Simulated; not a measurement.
## Mo: how the free axis answers a strain

Mo, Im-3m, a = 3.150 Å. The program: r2SCAN, PAW, 500 eV, Γ-centred 16×16×16 mesh on 2 atoms, Gaussian smearing 0.10 eV; no spin polarisation. Series: biaxial strain in the a-b plane, c and atoms relaxed; x is the strain in per cent. y is the change of c in per cent of 3.150 Å.

| x (%) | y (%) |
| --- | --- |
| -6.0 | ? |
| -4.0 | 3.15 |
| -2.0 | 1.38 |
| 0.0 | 0.00 |
| 2.0 | -1.28 |
| 4.0 | -2.46 |
| 6.0 | -3.68 |

Q: Fit y = c1 x + c2 x² to the other rows, say what c1 measures, and predict the missing y.

A: Least squares on the rows shown. y = −0.7036 x + 0.01681 x². With no stress along c, c1 = −2C12/C11 = -0.704. With a term in x³ added, the coefficient of x becomes -0.6631, 6 % less, which shows how far this figure hangs on the form. At x = -6.0 the fit asked for gives 4.83 %. The run gave 5.39 %, so the fit is 0.56 % too low, 6.2 % of the span of the series, against an rms of 0.08 % on the fitted rows. The row lies outside the fitted range. With a term in x³ added, a fit to the same known rows predicts 5.23 %, so most of the miss is curvature that the known rows already hold.

Cost: 7 runs of about 21 core-minutes in all, on Intel Xeon Processor @ 2.50GHz (Skylake/Cascade Lake) (shared hosts).